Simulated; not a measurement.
A first try at a band structure of BeNi, space group Pm-3m, using the Python package of the program (0.2.0).

The script, `beni.py`:
```python
# -*- coding: utf-8 -*-
"""Bands of BeNi along a path through the zone."""

import dft as az
import matplotlib.pyplot as plt
import numpy as np

vectors = np.array([
    [2.587, 0.0, 0.0],
    [0.0, 2.587, 0.0],
    [0.0, 0.0, 2.587],
])
system = (
    az.Lattice.of(vectors)
    .atom("Be", (0.0, 0.0, 0.0))
    .atom("Ni", (0.5, 0.5, 0.5))
    .moments(Ni=1.5)
)

# high-symmetry points in fractions of the reciprocal vectors
path = [
    ("G", (0.0, 0.0, 0.0)),
    ("X", (0.0, 0.5, 0.0)),
    ("M", (0.5, 0.5, 0.0)),
    ("G", (0.0, 0.0, 0.0)),
    ("R", (0.5, 0.5, 0.5)),
]
base = (
    system.calculation()
    .functional("PBE")
    .pseudopotentials("paw")
    .basis(31 * az.Ry)
    .kpoints(4, 4)
    .occupations(az.OccupationsMethod.COLD, width=100 * az.meV)
    .spin(az.SpinTreatment.COLLINEAR)
    .band_structure([point for _, point in path], intervals=10)
    .band_table()
)
def show(event):
    row = event["data"]
    if event["event"] == "scf_iter" and row.get("free_energy_ev") is not None:
        print(f"  iteration {row['iter']:3d}  F = {row['free_energy_ev']:.6f} eV  residual {row['dr2_ev']:.2e}")


outcome = base.session().plan().execute(on_event=show)
summary = outcome.report

n_atoms = len(summary["lattice"]["sites"])
print("F =", round(summary["free_energy_ev"], 4), "eV for", n_atoms, "atoms")
print("E(sigma -> 0) =", round(summary["energy_sigma0_ev"], 4), "eV, TS =", round(summary["entropy_ts_ev"], 5), "eV")
print("closed by", summary["closed_by"], "after", summary["n_iterations"], "iterations")

edges = summary.get("band_edges_ev")
if edges:
    print(f"band edges on the mesh: {edges[0]:.3f} and {edges[1]:.3f} eV, gap {edges[1] - edges[0]:.3f} eV")
else:
    print("no band edges reported; Fermi level", round(summary["fermi_energy_ev"], 3), "eV")

bands = outcome.band_structure()
fermi = bands.fermi_energy_ev
reciprocal = 2 * np.pi * np.linalg.inv(outcome.lattice.cell_ang).T
steps = np.linalg.norm(np.diff(bands.kpoints_frac @ reciprocal, axis=0), axis=1)
distance = np.concatenate([[0], np.cumsum(steps)])
fig, ax = plt.subplots(figsize=(5, 4))
for channel, colour in zip(bands.channels, ("C0", "C3")):
    ax.plot(distance, channel.eigenvalues_ev - fermi, colour, lw=1)
ax.set_xticks(distance[::10], [label for label, _ in path])
ax.set(ylim=(-6, 6), ylabel="E - E_F (eV)", xlim=(0, distance[-1]))
ax.grid(axis="x")
fig.savefig("bands.png", dpi=100)
first = bands.channels[0].eigenvalues_ev - fermi
near = np.argsort(np.abs(first.mean(axis=0)))[:4]
for band in sorted(near):
    print(f"band {band + 1}: {first[:, band].min():.3f} to {first[:, band].max():.3f} eV")
```

```console
$ python beni.py
Traceback (most recent call last):
  File "beni.py", line 33, in <module>
    .kpoints(4, 4)
     ~~~~~~~^^^^^^
  ...
dft.errors.InputError: .kpoints: what is read by position is the divisions, one whole number for all three axes or three, or the one word "gamma", got (4, 4). The rest is named: spacing=, density=, length=, shift= (mesh steps: half a step is 0.5), center=, and points= for k-points listed one by one  [kpoints.mp_grid.grid]
$ echo $?
1
```
(Library frames cut from the traceback.)

What is wrong, and how is it mended?

The fault: the mesh has two divisions, not one or three. The correction:

```diff
--- before
+++ after
@@ -32,3 +32,3 @@
     .basis(31 * az.Ry)
-    .kpoints(4, 4)
+    .kpoints(spacing=0.26)
     .occupations(az.OccupationsMethod.COLD, width=100 * az.meV)
```

After the fix:

```console
$ python beni.py
  iteration  15  F = -5933.408217 eV  residual 3.75e-10
  iteration  16  F = -5933.408217 eV  residual 1.05e-10
  iteration  17  F = -5933.408217 eV  residual 1.61e-11
  iteration  18  F = -5933.408218 eV  residual 3.70e-13
  iteration  19  F = -5933.408220 eV  residual 6.83e-11
  iteration  20  F = -5933.408226 eV  residual 9.98e-09
  iteration  21  F = -5933.408232 eV  residual 3.40e-08
  iteration  22  F = -5933.408232 eV  residual 3.81e-08
  iteration  23  F = -5933.408232 eV  residual 3.77e-08
  iteration  24  F = -5933.408232 eV  residual 3.48e-08
  iteration  25  F = -5933.408232 eV  residual 3.70e-08
  iteration  26  F = -5933.408232 eV  residual 3.81e-08
  iteration  27  F = -5933.408232 eV  residual 1.68e-08
  iteration  28  F = -5933.408232 eV  residual 1.00e-08
  iteration  29  F = -5933.408232 eV  residual 4.98e-09
  iteration  30  F = -5933.408232 eV  residual 6.76e-09
RunWarning: the starting moments were not kept: the SCF closed with an absolute magnetisation of 4.7e-2 μB, where they sum to 1.5 μB in size (1 site). That is at most 0.1 of that sum. The system's moment may be that small; this SCF shows only that its start led to no larger one. To try another start: change the starting moments (crystal.atoms[].spin, magnetization.per_species, magnetization.initial_magnetization, or on a non-collinear deck that types none of these the spinor_matrix: blocks that [...]
F = -5933.4082 eV for 2 atoms
E(sigma -> 0) = -5933.4076 eV, TS = 0.00183 eV
closed by deck_thresholds after 30 iterations
no band edges reported; Fermi level 15.361 eV
band 8: -2.513 to -0.744 eV
band 9: -2.422 to -0.744 eV
band 10: -2.097 to 5.659 eV
band 11: -0.785 to 6.895 eV
```
(Warnings from the package without file and line, shortened.)

Absolute energies stand on the zero of these potentials, so only differences at equal settings mean something. A total without «per atom» is that of the cell as typed. The SCF didn't keep the moments it started from (some shrank, vanished or turned); what is printed is the state reached. The mesh is modest for a metal, so energies can be off by several to tens of meV an atom and pressures by half a GPa or more; differences at equal mesh fare better. Only differences from the Fermi energy are physical; the zero of the scale is a convention. The bands listed are those of the first spin channel. This cell is a computed structure, which may not be the phase found in nature. Levels are Kohn-Sham eigenvalues on this mesh.

(A comment or docstring line of the script was reworded after the run, the code is as it ran; lines on the test bed's own set-up are left out of the output.)
